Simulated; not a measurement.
# MoP: equation of state with RPBE+D3(BJ)

MoP:

```
Mo P
1.0
     3.22300    0.00000    0.00000
    -1.61150    2.79120    0.00000
     0.00000    0.00000    3.19100
Mo P
1 1
Direct
  0.00000 0.00000 0.00000
  0.33333 0.66667 0.50000
```

* Program: an electronic-structure code
* Task: equation of state
* Functional: RPBE
* Dispersion: D3(BJ)
* Potentials or basis: built-in PAW
* Cutoff: 420 eV
* Density cutoff: 1680 eV
* k mesh: 10 × 10 × 8
* Occupations: fermi-dirac, width 0.05 eV
* Spin: no spin polarisation

- Equilibrium volume: 12.54 Å³/atom (rough: see the caveat)
- Bulk modulus at fixed shape and positions: 328 GPa (rough)

Energy against volume, from the lowest point:
```csv
volume (Å³/atom),energy (meV/atom)
13.492,0.00
13.779,40.75
14.066,89.38
14.353,145.00
14.640,206.78
14.927,273.99
15.214,345.96
```

All runs of the series together: 11 s on 2 threads of Arm Neoverse V1 (shared host).

Caveat: the potentials were made for another functional, which shifts forces and pressure; the minimum lies near or beyond the end of the volumes run; the cell was scaled at fixed shape and fractional positions, which overstates the stiffness of a crystal with free parameters, most of all of layers and chains.
